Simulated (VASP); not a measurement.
GaAs:

```
CELL_PARAMETERS angstrom
3.99088 0.00000 0.00000
-1.99544 3.45620 0.00000
0.00000 0.00000 6.57975
ATOMIC_POSITIONS crystal
Ga 0.33333 0.66667 0.00001
Ga 0.66667 0.33333 0.50001
As 0.33333 0.66667 0.37399
As 0.66667 0.33333 0.87399
```

Measurements of this composition are mostly on another form, of space group No. 216.

Base run:

- Program: VASP 6.6.1
- Functional: PBEsol
- Potentials or basis: VASP PAW PBE potentials, release 64 (Ga_d, As)
- Cutoff: 520 eV
- k mesh: 12 × 12 × 6
- Occupations: gaussian, width 0.02 eV
- Spin: no spin polarisation

Its results: band gap on the k mesh 0.43 eV, direct.

Q: The run is repeated on the same cell with these changes: functional from PBEsol to TB-mBJ. What comes out?

A: Band gap on the k mesh 1.50 eV, direct.

Of two timed runs behind this (inputs of 4 atoms), the shorter needed 3.6 min of wall time and the longer 9.7 min, on one MPI rank of Intel Xeon 6975P-C (Granite Rapids). The hosts were shared, so the times are rough.
